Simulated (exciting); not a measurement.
Input of an exciting sodium run:

The input input.xml:

```xml
<input>
  <title>InRh</title>
  <structure speciespath="./" tshift="false">
    <crystal scale="5.9579389491">
      <basevect>0.999999999995 0.000000000000 0.000000000000</basevect>
      <basevect>0.000000000000 0.999999999995 0.000000000000</basevect>
      <basevect>0.000000000000 0.000000000000 0.999999999995</basevect>
    </crystal>
    <species speciesfile="In.xml" rmt="2.3">
      <atom coord="0.500000000000 0.500000000000 0.500000000000"/>
    </species>
    <species speciesfile="Rh.xml" rmt="2.3">
      <atom coord="0.000000000000 0.000000000000 0.000000000000"/>
    </species>
  </structure>
  <groundstate do="fromscratch" ngridk="8 8 8" rgkmax="8" gmaxvr="14" lmaxapw="10" lmaxmat="10" lmaxvr="8" xctype="LDA_PW" stype="Fermi Dirac" swidth="0.00183747" nempty="50" ValenceRelativity="iora*" epsengy="1e-05" epspot="1e-05" maxscl="60" outputlevel="normal">
    <spin spinorb="true"/>
  </groundstate>
  <properties>
    <bandstructure>
      <plot1d>
        <path steps="80">
          <point coord="0 0 0" label="G"/>
          <point coord="0 0.5 0" label="X"/>
          <point coord="0.5 0.5 0" label="M"/>
          <point coord="0 0 0" label="G"/>
          <point coord="0.5 0.5 0.5" label="R"/>
          <point coord="0 0.5 0" label="X" breakafter="true"/>
          <point coord="0.5 0.5 0" label="M"/>
          <point coord="0.5 0.5 0.5" label="R"/>
        </path>
      </plot1d>
    </bandstructure>
    <TSvdW/>
  </properties>
</input>
```

Potentials or basis: all-electron LAPW+lo, shipped species files, valence relativity iora*.

Run with:

```sh
$ OMP_NUM_THREADS=1 exciting_smp
```

**Question.** Estimate the dispersion energy per atom.

**Answer.** -0.734 eV.

**Question.** Predict the band gap on the k mesh.

**Answer.** None (metal or under the smearing width).

Levels at the corners of the path, in eV from the Fermi level:
| point | band 34 | band 35 | band 36 | band 37 | band 38 | band 39 |
| --- | --- | --- | --- | --- | --- | --- |
| Γ | -1.39 | -1.13 | -1.13 | 4.06 | 4.06 | 4.85 |
| X | -2.73 | -1.45 | -1.45 | 0.02 | 0.02 | 10.37 |
| M | -1.95 | -1.84 | -1.84 | -0.58 | -0.58 | 3.11 |
| Γ | -1.39 | -1.13 | -1.13 | 4.06 | 4.06 | 4.85 |
| R | -0.52 | 0.22 | 0.22 | 4.16 | 4.16 | 4.54 |
| X | -2.73 | -1.45 | -1.45 | 0.02 | 0.02 | 10.37 |
| M | -1.95 | -1.84 | -1.84 | -0.58 | -0.58 | 3.11 |
| R | -0.52 | 0.22 | 0.22 | 4.16 | 4.16 | 4.54 |

Caveat: total energies with spin-orbit coupling aren't reliable in this program, so none is listed and the log's shouldn't be used; the dispersion energy is computed afterwards and isn't part of the total energy.

The exciting run behind this (2 atoms in its input) took 3.3 min of wall time on one thread of Arm Neoverse V1. The host was shared with other jobs.
